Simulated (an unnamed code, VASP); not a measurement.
# TaAl35N36 (Ta_Al) in two plane-wave programs

Aim: how closely do two programs agree when they are given the same cell, functional and k mesh? Of the first pair: The structure shown is the start of the unnamed-code relaxation below; VASP solves that cell, so the two are compared at the walk's first step.

Calculated with the unnamed code; plane waves, with VASP 6.6.1 beside it; r2SCAN.

## 1. Set-up

The cell holds 72 atoms: 35 Al, 36 N and 1 Ta. Cell: a = 9.320 Å, b = 9.320 Å, c = 9.956 Å, α = 90.0°, β = 90.0°, γ = 120.0°. It derives from AlN (AlN (P6_3mc)). Nearest the centre at fractional (0.444, 0.556, 0.500): Ta72 at 0.05 Å, N55 at 1.85 Å, N56 at 1.87 Å, N40 at 1.89 Å, N52 at 1.90 Å, Al7 at 3.02 Å, Al5 at 3.05 Å, Al22 at 3.08 Å. The cell carries charge +1.

Coordinates:

```cif
data_structure
_symmetry_space_group_name_H-M 'P 1'
_symmetry_Int_Tables_number 1
_cell_length_a 9.3196
_cell_length_b 9.3196
_cell_length_c 9.9565
_cell_angle_alpha 90.000
_cell_angle_beta 90.000
_cell_angle_gamma 120.000
_cell_volume 748.91
loop_
_atom_site_label
_atom_site_type_symbol
_atom_site_fract_x
_atom_site_fract_y
_atom_site_fract_z
_atom_site_occupancy
Al1 Al 0.22750 0.11359 0.24697 1
Al2 Al 0.10497 0.21915 0.50028 1
Al3 Al 0.22384 0.11129 0.75441 1
Al4 Al 0.11321 0.22655 0.00320 1
Al5 Al 0.21944 0.44614 0.25303 1
Al6 Al 0.11396 0.55785 0.50398 1
Al7 Al 0.22543 0.44340 0.74610 1
Al8 Al 0.11529 0.55713 0.00328 1
Al9 Al 0.21978 0.78047 0.24679 1
Al10 Al 0.10953 0.89187 0.49627 1
Al11 Al 0.22113 0.77423 0.75367 1
Al12 Al 0.11069 0.89004 0.99476 1
Al13 Al 0.55628 0.11454 0.25368 1
Al14 Al 0.44120 0.22244 0.49569 1
Al15 Al 0.55880 0.11549 0.75302 1
Al16 Al 0.44296 0.22161 0.00448 1
Al17 Al 0.55591 0.43927 0.24957 1
Al18 Al 0.55731 0.44697 0.75416 1
Al19 Al 0.45029 0.56012 0.00026 1
Al20 Al 0.55996 0.77831 0.24644 1
Al21 Al 0.44394 0.89316 0.49693 1
Al22 Al 0.55208 0.78041 0.74890 1
Al23 Al 0.43926 0.88348 0.00040 1
Al24 Al 0.88651 0.10569 0.25202 1
Al25 Al 0.77400 0.22034 0.49562 1
Al26 Al 0.88957 0.11577 0.74667 1
Al27 Al 0.77758 0.21754 0.99699 1
Al28 Al 0.89076 0.44389 0.24502 1
Al29 Al 0.77430 0.55286 0.50366 1
Al30 Al 0.88451 0.44594 0.74873 1
Al31 Al 0.78161 0.55404 0.00189 1
Al32 Al 0.88839 0.78273 0.24843 1
Al33 Al 0.77745 0.89145 0.50392 1
Al34 Al 0.88556 0.77569 0.75382 1
Al35 Al 0.77410 0.89126 0.99870 1
N36 N 0.22650 0.10939 0.44079 1
N37 N 0.11547 0.22321 0.19379 1
N38 N 0.22710 0.11025 0.94055 1
N39 N 0.10798 0.22045 0.68607 1
N40 N 0.22360 0.44447 0.43554 1
N41 N 0.10944 0.55608 0.18573 1
N42 N 0.22706 0.44357 0.93984 1
N43 N 0.10898 0.55181 0.69439 1
N44 N 0.22419 0.77368 0.44031 1
N45 N 0.11257 0.89184 0.18598 1
N46 N 0.21812 0.77490 0.93672 1
N47 N 0.10660 0.88659 0.69384 1
N48 N 0.55488 0.11606 0.44103 1
N49 N 0.44477 0.21785 0.18772 1
N50 N 0.55111 0.11138 0.94301 1
N51 N 0.44692 0.21889 0.69211 1
N52 N 0.55511 0.44460 0.43540 1
N53 N 0.44491 0.55044 0.19038 1
N54 N 0.55258 0.44677 0.94298 1
N55 N 0.44336 0.55415 0.68552 1
N56 N 0.55033 0.77390 0.43798 1
N57 N 0.44770 0.89414 0.18780 1
N58 N 0.55923 0.77597 0.94258 1
N59 N 0.43880 0.88711 0.69222 1
N60 N 0.89327 0.11217 0.43701 1
N61 N 0.77225 0.22135 0.19182 1
N62 N 0.88949 0.11434 0.94458 1
N63 N 0.78330 0.22669 0.69202 1
N64 N 0.88676 0.44535 0.44474 1
N65 N 0.77541 0.55882 0.19245 1
N66 N 0.88563 0.44323 0.93614 1
N67 N 0.77921 0.55573 0.68554 1
N68 N 0.88849 0.77407 0.44418 1
N69 N 0.78147 0.89504 0.19032 1
N70 N 0.88829 0.78202 0.93777 1
N71 N 0.78166 0.89051 0.68649 1
Ta72 Ta 0.44569 0.55102 0.49864 1
```

## 2. The unnamed code: relaxation, r2SCAN

The unnamed code runs on its PAW soft_1 files.

The two programs are compared at the cell with which this relaxation starts, whose forces are those of its first step.

Contents of input.yaml:

```yaml
crystal:
  lattice:
    - [9.31956554, 9.0e-08, 0.0]
    - [-4.65978284, 8.07098046, 0.0]
    - [0.0, 0.0, 9.95647772]
  atoms:
    - { symbol: Al, position: [0.22222222, 0.11111111, 0.24960167] }
    - { symbol: Al, position: [0.11111111, 0.22222222, 0.49960167] }
    - { symbol: "N", position: [0.22222222, 0.11111111, 0.44039833] }
    - { symbol: "N", position: [0.11111111, 0.22222222, 0.19039833] }
    - { symbol: Al, position: [0.22222222, 0.11111111, 0.74960167] }
    - { symbol: Al, position: [0.11111111, 0.22222222, 0.99960167] }
    - { symbol: "N", position: [0.22222222, 0.11111111, 0.94039833] }
    - { symbol: "N", position: [0.11111111, 0.22222222, 0.69039833] }
    - { symbol: Al, position: [0.22222222, 0.44444444, 0.24960167] }
    - { symbol: Al, position: [0.11111111, 0.55555556, 0.49960167] }
    - { symbol: "N", position: [0.22222222, 0.44444444, 0.44039833] }
    - { symbol: "N", position: [0.11111111, 0.55555556, 0.19039833] }
    - { symbol: Al, position: [0.22222222, 0.44444444, 0.74960167] }
    - { symbol: Al, position: [0.11111111, 0.55555556, 0.99960167] }
    - { symbol: "N", position: [0.22222222, 0.44444444, 0.94039833] }
    - { symbol: "N", position: [0.11111111, 0.55555556, 0.69039833] }
    - { symbol: Al, position: [0.22222222, 0.77777778, 0.24960167] }
    - { symbol: Al, position: [0.11111111, 0.88888889, 0.49960167] }
    - { symbol: "N", position: [0.22222222, 0.77777778, 0.44039833] }
    - { symbol: "N", position: [0.11111111, 0.88888889, 0.19039833] }
    - { symbol: Al, position: [0.22222222, 0.77777778, 0.74960167] }
    - { symbol: Al, position: [0.11111111, 0.88888889, 0.99960167] }
    - { symbol: "N", position: [0.22222222, 0.77777778, 0.94039833] }
    - { symbol: "N", position: [0.11111111, 0.88888889, 0.69039833] }
    - { symbol: Al, position: [0.55555556, 0.11111111, 0.24960167] }
    - { symbol: Al, position: [0.44444444, 0.22222222, 0.49960167] }
    - { symbol: "N", position: [0.55555556, 0.11111111, 0.44039833] }
    - { symbol: "N", position: [0.44444444, 0.22222222, 0.19039833] }
    - { symbol: Al, position: [0.55555556, 0.11111111, 0.74960167] }
    - { symbol: Al, position: [0.44444444, 0.22222222, 0.99960167] }
    - { symbol: "N", position: [0.55555556, 0.11111111, 0.94039833] }
    - { symbol: "N", position: [0.44444444, 0.22222222, 0.69039833] }
    - { symbol: Al, position: [0.55555556, 0.44444444, 0.24960167] }
    - { symbol: Ta, position: [0.44444444, 0.55555556, 0.49960167] }
    - { symbol: "N", position: [0.55555556, 0.44444444, 0.44039833] }
    - { symbol: "N", position: [0.44444444, 0.55555556, 0.19039833] }
    - { symbol: Al, position: [0.55555556, 0.44444444, 0.74960167] }
    - { symbol: Al, position: [0.44444444, 0.55555556, 0.99960167] }
    - { symbol: "N", position: [0.55555556, 0.44444444, 0.94039833] }
    - { symbol: "N", position: [0.44444444, 0.55555556, 0.69039833] }
    - { symbol: Al, position: [0.55555556, 0.77777778, 0.24960167] }
    - { symbol: Al, position: [0.44444444, 0.88888889, 0.49960167] }
    - { symbol: "N", position: [0.55555556, 0.77777778, 0.44039833] }
    - { symbol: "N", position: [0.44444444, 0.88888889, 0.19039833] }
    - { symbol: Al, position: [0.55555556, 0.77777778, 0.74960167] }
    - { symbol: Al, position: [0.44444444, 0.88888889, 0.99960167] }
    - { symbol: "N", position: [0.55555556, 0.77777778, 0.94039833] }
    - { symbol: "N", position: [0.44444444, 0.88888889, 0.69039833] }
    - { symbol: Al, position: [0.88888889, 0.11111111, 0.24960167] }
    - { symbol: Al, position: [0.77777778, 0.22222222, 0.49960167] }
    - { symbol: "N", position: [0.88888889, 0.11111111, 0.44039833] }
    - { symbol: "N", position: [0.77777778, 0.22222222, 0.19039833] }
    - { symbol: Al, position: [0.88888889, 0.11111111, 0.74960167] }
    - { symbol: Al, position: [0.77777778, 0.22222222, 0.99960167] }
    - { symbol: "N", position: [0.88888889, 0.11111111, 0.94039833] }
    - { symbol: "N", position: [0.77777778, 0.22222222, 0.69039833] }
    - { symbol: Al, position: [0.88888889, 0.44444444, 0.24960167] }
    - { symbol: Al, position: [0.77777778, 0.55555556, 0.49960167] }
    - { symbol: "N", position: [0.88888889, 0.44444444, 0.44039833] }
    - { symbol: "N", position: [0.77777778, 0.55555556, 0.19039833] }
    - { symbol: Al, position: [0.88888889, 0.44444444, 0.74960167] }
    - { symbol: Al, position: [0.77777778, 0.55555556, 0.99960167] }
    - { symbol: "N", position: [0.88888889, 0.44444444, 0.94039833] }
    - { symbol: "N", position: [0.77777778, 0.55555556, 0.69039833] }
    - { symbol: Al, position: [0.88888889, 0.77777778, 0.24960167] }
    - { symbol: Al, position: [0.77777778, 0.88888889, 0.49960167] }
    - { symbol: "N", position: [0.88888889, 0.77777778, 0.44039833] }
    - { symbol: "N", position: [0.77777778, 0.88888889, 0.19039833] }
    - { symbol: Al, position: [0.88888889, 0.77777778, 0.74960167] }
    - { symbol: Al, position: [0.77777778, 0.88888889, 0.99960167] }
    - { symbol: "N", position: [0.88888889, 0.77777778, 0.94039833] }
    - { symbol: "N", position: [0.77777778, 0.88888889, 0.69039833] }
  host:
    repeats: [3, 3, 2]
    atoms:
      - { symbol: Al, position: [0.66666667, 0.33333333, 0.49920333] }
      - { symbol: Al, position: [0.33333333, 0.66666667, 0.99920333] }
      - { symbol: "N", position: [0.66666667, 0.33333333, 0.88079667] }
      - { symbol: "N", position: [0.33333333, 0.66666667, 0.38079667] }
total_charge: 1
basis:
  ecutwfc: 500
  xc_grid: 2
hamiltonian:
  xc: r2scan
  pseudopotentials: { kind: paw, paw: { folder: soft_1 } }
kpoints:
  mp_grid: { grid: [1, 1, 1], shift: [0.25, 0.25, 0.25] }
magnetization:
  spin_polarized: true
  initial_magnetization: 1
  spin_locking: { lock_magnetization: hard }
scf:
  occupations: { method: fixed }
  max_iter: 80
output:
  forces: true
  charged_corrections:
    epsilon: [4.49, 4.49, 4.72]
    static_epsilon: [8.15, 8.15, 9.65]
    defect_position: [0.444444, 0.555556, 0.499602]
relax:
  f_tol: 0.02
  max_steps: 80
  random_displacement: { amplitude: 0.05, seed: 8525 }
checkpoint:
  write: "../qp1_M1.relax.run"
  compress: false
  write_wavefunctions: true
  write_every: 100000
```

Run with:

```console
> dft run input.yaml --threads 4 --pin off --max-ram 7536MiB --backend cpu --events-out ev --progress --plain --runs-dir out
```

Numbers of over 12 decimals in the logs are rounded to 6 here.

The program printed:

```text
Warning: This run holds its total moment fixed (magnetization.spin_locking.lock_magnetization: hard) and mixes its density by anderson or broyden (scf.mixing.algorithm, typed or taken by auto). Slabs with a fixed moment have converged under broyden above another state at the same moment, at the default mixing steps and at smaller ones, and under scf.lower_state_search: standard, light or off a state that such a mixer [...]
Engine: dft, aarch64-unknown-linux-gnu
Pseudopotentials: kind: paw
Pseudopotential: Al, paw, valence charge 3, recommended cutoff 500 eV (meta_gga), soft_1/Al.paw
Pseudopotential: N, paw, valence charge 5, recommended cutoff 500 eV (meta_gga), soft_1/N.paw
Pseudopotential: Ta, paw, valence charge 13, recommended cutoff 500 eV (meta_gga), soft_1/Ta.paw
Functional definition: r2SCAN
  parameter k0 = 0.174
  parameter k1 = 0.065
  parameter a1 = 4.9479
  exchange = r2scan_x(k0 = k0, k1 = k1, a1 = a1)
  correlation = r2scan_c
Crystal: 72 atoms, lattice volume = 748.907 Å³
Basis set: ecut = 500 eV, 18913 PW (Γ), exchange–correlation on 144×144×150 points (8 copies of the dense FFT grid, shifted against one another)
Bands: 221, of which v1, the nominal top of the filled ones, is band 149 counted from 1 (148 counted from 0)
Symmetry: 1 space group operations
k-points: 1
Non-local potential: Al, projectors of the file, l = 0: 2, l = 1: 2, l = 2: 1
Non-local potential: N, projectors of the file, l = 0: 2, l = 1: 2, l = 2: 1
Non-local potential: Ta, projectors of the file, l = 0: 3, l = 1: 2, l = 2: 2, l = 3: 1
PAW form: soft (Blöchl's): semilocal exchange-correlation on the pseudo side does not see the compensation charge
PAW frozen core: Al, regenerated for the run's functional (the file was generated under x = pbe(κ = 0.804, μ = 0.219515), c = pbe(β = 0.066725))
PAW frozen core: N, regenerated for the run's functional (the file was generated under x = pbe(κ = 0.804, μ = 0.219515), c = pbe(β = 0.066725))
PAW frozen core: Ta, regenerated for the run's functional (the file was generated under x = pbe(κ = 0.804, μ = 0.219515), c = pbe(β = 0.066725))
PAW one-centre angular grid: Al, 302 points (default); XC on 160 Gauss nodes
PAW one-centre angular grid: N, 302 points (default); XC on 160 Gauss nodes
PAW one-centre angular grid: Ta, 590 points (default); XC on 160 Gauss nodes
Initial density: superposition of atomic densities (chi_scale 0.1, normalization cell, long waves kept (reshape's long-wave potential 0.28 eV rms))
Starting moments: Σ|m| = 1 μB on 72 of 72 sites
Initial wavefunctions: pseudopotential atomic-orbital guess
Functional: x = r2scan, c = r2scan; τ floored in thin density (d = 2e-4 eV/Å³)
SCF iter   1: F=—  HF=-42874.133945 eV  |F-HF|=—  |Δ(HF+E_count)|=         —  Δρ=6.90e-2 (↑6.90e-2 ↓6.87e-2)  dr2=1.76e2  dr2_τ=5.02e0  dr2_m=2.58e-1  M=1.000 μB ∫|m|=1.014 μB  β_m=1.20  ethr=3.10e-3  ⟨swp⟩=4.0  Hψ=1502  notcnv=0  defer=136
preconditioner: auto → Resta (q_TF=auto, 2.339 Å⁻¹)  ε∞=3.4  [insulator: Δε(μ)=0.043 eV  Ē_g=15.031 eV  n_scr=162 (ndim 8)  ℏωp=23.1 eV  f_vac=0.000  ε∞_Penn≈3.4]
spin=Collinear: Resta preconditioning applied to the charge; magnetization (m = ρ↑ − ρ↓) channel mixes plain (no charge-response kernel on spin).
SCF iter   2: F=—  HF=-42838.853689 eV  |F-HF|=—  |Δ(HF+E_count)|=    3.53e1  Δρ=3.59e-2 (↑3.57e-2 ↓3.59e-2)  dr2=4.92e1  dr2_τ=3.88e-1  dr2_m=5.04e-3  M=1.000 μB ∫|m|=1.096 μB  β_m=1.20  ethr=3.10e-3  ⟨swp⟩=3.0  Hψ=769  notcnv=0  defer=138  κ⁻¹=1.0e0(r=1)
SCF iter   3: F=—  HF=-42833.337159 eV  |F-HF|=—  |Δ(HF+E_count)|=    5.52e0  Δρ=1.77e-2 (↑1.77e-2 ↓1.77e-2)  dr2=6.06e0  dr2_τ=6.36e-2  dr2_m=3.61e-3  M=1.000 μB ∫|m|=1.150 μB  β_m=1.20  ethr=3.10e-3  ⟨swp⟩=3.0  Hψ=689  notcnv=0  defer=138  κ⁻¹=6.5e-2(r=2)
SCF iter   4: F=—  HF=-42833.977430 eV  |F-HF|=—  |Δ(HF+E_count)|=   6.40e-1  Δρ=1.18e-2 (↑1.18e-2 ↓1.18e-2)  dr2=2.06e0  dr2_τ=3.09e-2  dr2_m=2.46e-3  M=1.000 μB ∫|m|=1.125 μB  β_m=1.20  ethr=2.04e-3  ⟨swp⟩=2.0  Hψ=463  notcnv=0  defer=141  κ⁻¹=6.7e-3(r=3)
SCF iter   5: F=—  HF=-42834.150078 eV  |F-HF|=—  |Δ(HF+E_count)|=   1.73e-1  Δρ=2.50e-3 (↑2.39e-3 ↓2.50e-3)  dr2=1.53e-1  dr2_τ=1.73e-3  dr2_m=1.45e-3  M=1.000 μB ∫|m|=1.134 μB  β_m=1.20  ethr=6.92e-4  ⟨swp⟩=2.0  Hψ=457  notcnv=0  defer=140  κ⁻¹=4.3e-4(r=4)
[...]
k-point 0 ↓: bands = [... 145 lower, 6.8027, 6.8693, 6.9648, 11.6546, 11.9560, 12.1820, 12.3880, 12.8134, ... 68 higher]
--- Relaxed structure (9 steps of the walk, 8 accepted, 0 SCFs on fresh bases) ---
  F+E_penalty+E_count = -42837.42036262 eV   max|allowed force component| = 8.720e-3 eV/Å
  atoms:
    - { symbol: Al, position: [0.221676, 0.111189, 0.249316] }
    - { symbol: Al, position: [0.106701, 0.219408, 0.501066] }
    - { symbol: N, position: [0.221903, 0.112994, 0.440685] }
    - { symbol: N, position: [0.110348, 0.220979, 0.189418] }
    - { symbol: Al, position: [0.221725, 0.110817, 0.750408] }
    - { symbol: Al, position: [0.110447, 0.221366, 0.999181] }
    - { symbol: N, position: [0.221644, 0.111143, 0.940275] }
    - { symbol: N, position: [0.111273, 0.222537, 0.690579] }
    - { symbol: Al, position: [0.215656, 0.441863, 0.244448] }
    - { symbol: Al, position: [0.106827, 0.557101, 0.501750] }
    - { symbol: N, position: [0.207437, 0.440302, 0.435626] }
    - { symbol: N, position: [0.110364, 0.556843, 0.188946] }
    - { symbol: Al, position: [0.221495, 0.443421, 0.751587] }
    - { symbol: Al, position: [0.110617, 0.556672, 0.998946] }
    - { symbol: N, position: [0.222837, 0.445301, 0.942616] }
    - { symbol: N, position: [0.112061, 0.555545, 0.691256] }
    - { symbol: Al, position: [0.221500, 0.778381, 0.249358] }
    - { symbol: Al, position: [0.109879, 0.889627, 0.499787] }
    - { symbol: N, position: [0.221123, 0.778583, 0.440793] }
    - { symbol: N, position: [0.110681, 0.889170, 0.190993] }
    - { symbol: Al, position: [0.221813, 0.778250, 0.750493] }
    - { symbol: Al, position: [0.110806, 0.889195, 1.000119] }
    - { symbol: N, position: [0.221504, 0.778540, 0.940204] }
    - { symbol: N, position: [0.111021, 0.888976, 0.689825] }
    - { symbol: Al, position: [0.555374, 0.111019, 0.249198] }
    - { symbol: Al, position: [0.442110, 0.214016, 0.502351] }
    - { symbol: N, position: [0.555628, 0.111291, 0.439927] }
    - { symbol: N, position: [0.443512, 0.220409, 0.189473] }
    - { symbol: Al, position: [0.556501, 0.111096, 0.750937] }
    - { symbol: Al, position: [0.443384, 0.220552, 0.999212] }
    - { symbol: N, position: [0.555774, 0.111591, 0.940450] }
    - { symbol: N, position: [0.444820, 0.221754, 0.691521] }
    - { symbol: Al, position: [0.558804, 0.441139, 0.242956] }
    - { symbol: Ta, position: [0.449210, 0.553365, 0.483821] }
    - { symbol: N, position: [0.563954, 0.434630, 0.437246] }
    - { symbol: N, position: [0.444713, 0.555518, 0.199259] }
    - { symbol: Al, position: [0.557315, 0.443191, 0.753468] }
    - { symbol: Al, position: [0.444395, 0.555793, 1.002250] }
    - { symbol: N, position: [0.555191, 0.444879, 0.943453] }
    - { symbol: N, position: [0.446252, 0.554807, 0.692444] }
    - { symbol: Al, position: [0.558219, 0.784559, 0.244210] }
    - { symbol: Al, position: [0.442294, 0.893561, 0.501991] }
    - { symbol: N, position: [0.559499, 0.793374, 0.435916] }
    - { symbol: N, position: [0.443076, 0.889677, 0.188992] }
    - { symbol: Al, position: [0.557200, 0.779185, 0.751959] }
    - { symbol: Al, position: [0.443336, 0.889570, 0.998976] }
    - { symbol: N, position: [0.554877, 0.777451, 0.942766] }
    - { symbol: N, position: [0.444627, 0.888251, 0.691440] }
    - { symbol: Al, position: [0.888713, 0.111513, 0.249192] }
[...]
- { symbol: Al, position: [0.889077, 0.444625, 0.249147] }
    - { symbol: Al, position: [0.785406, 0.557265, 0.502190] }
    - { symbol: N, position: [0.888715, 0.444289, 0.439837] }
    - { symbol: N, position: [0.779554, 0.556437, 0.189508] }
    - { symbol: Al, position: [0.889243, 0.443666, 0.750835] }
    - { symbol: Al, position: [0.779512, 0.556643, 0.999227] }
    - { symbol: N, position: [0.888586, 0.444379, 0.940392] }
    - { symbol: N, position: [0.778463, 0.555189, 0.691369] }
    - { symbol: Al, position: [0.888667, 0.778228, 0.249300] }
    - { symbol: Al, position: [0.781109, 0.893779, 0.501159] }
    - { symbol: N, position: [0.886309, 0.777581, 0.440688] }
    - { symbol: N, position: [0.779073, 0.889802, 0.189515] }
    - { symbol: Al, position: [0.889224, 0.778309, 0.750377] }
    - { symbol: Al, position: [0.778862, 0.889801, 0.999230] }
    - { symbol: N, position: [0.888828, 0.778369, 0.940271] }
    - { symbol: N, position: [0.777911, 0.889243, 0.690614] }
```

Elapsed: 4.7 min, on 4 threads of Arm Neoverse V2, shared host; peak memory 2.7 GiB.

Reading the cycles: dr2 is the Hartree energy of the density residual (eV), the measure of convergence; HF is the Harris–Foulkes estimate of the energy, which meets the free energy F at convergence.

(Part 1 of 2 ends here.)

[Lines on the potential files, build, host, timing and source positions are cut from VASP's logs without a mark.]

[Logs are printed without paths, hosts, clocks, repeated set-up lines and the standing remarks that a program may print on its own settings, such as how far it seeks lower states.]

[Hosts, paths, dates, database ids (printed as entryN), source tags and the programs' standing remarks are cut or masked in the printed files.]

[VASP runs that did not converge can be left out without a line of their own.]
